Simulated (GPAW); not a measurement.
Runs of GPAW 26.7.0 on InAs. It takes space group P6_3mc (No. 186, hexagonal). Conventional cell: a = 4.311 Å, b = 4.311 Å, c = 7.089 Å, α = 90.00°, β = 90.00°, γ = 120.00°. In (site symmetry 3m) is surrounded by 4 As at 2.64 to 2.65 Å. As (site symmetry 3m) has 4 In at 2.64 to 2.65 Å as nearest neighbours. Measurements of this composition are mostly on another form, of space group No. 216.

```csv
task,level,cell,smearing,optimizer,fmax,max steps,convergence,band path,gap on the mesh (eV),pressure (GPa),largest force (eV/Å)
relaxation of cell and atoms,PBE,relaxed,fermi-dirac 0.05 eV,FIRE,0.01 eV/Å,100,density=1e-05 forces=0.0001,-,none,0.0,-
single point,PBE,as given,gaussian 0.011 eV,-,-,-,-,-,none,1.7,0.01
single point,PBE,as given,gaussian 0.013 eV,-,-,-,-,-,none,1.7,0.01
single point,PBE,as given,gaussian 0.015 eV,-,-,-,-,-,none,1.7,0.01
band structure,r2SCAN,as given,fermi-dirac 0.05 eV,-,-,-,-,"GMKGALHA,LM,KH",(a),-0.2,-
band structure,PBE,as given,fermi-dirac 0.05 eV,-,-,-,-,"GMKGALHA,LM,KH",-,1.7,0.01
single point,PBE,as given,gaussian 0.014 eV,-,-,-,-,-,none,1.7,0.01
```

Alike in all rows: potentials or basis GPAW PAW data sets (gpaw-data 1.2.1), pw; no spin polarisation; k mesh 7 × 7 × 4; cutoff (eV) 600.

Estimate the missing entries.

(a) 0.12.

Caveats: this crystal is a semiconductor, whose small gap the functional closes, so the metal is an error of the method (some runs); spin-orbit coupling is left out, which moves the levels of the heavy elements (some runs); the real-space grid changes only in steps as the cell moves (some runs); the PAW data sets were made with another functional, which shifts forces and pressure a little (some runs).

A k mesh can miss the band edges, and the runs leave out spin-orbit coupling on As, In.

A gap of «none» marks a metal or a gap under the smearing width.

Wall-clock times with 4 atoms in the input: PBE single point (4 runs), 48 to 59 s each; PBE band structure, 3.1 min; PBE cell relaxation, 11 min; r2SCAN band structure, 15 min. They ran on one thread of Arm Neoverse V1 or Arm Neoverse V2. Each time covers all that its run computed. The hosts were shared with other jobs, which can slow a run.
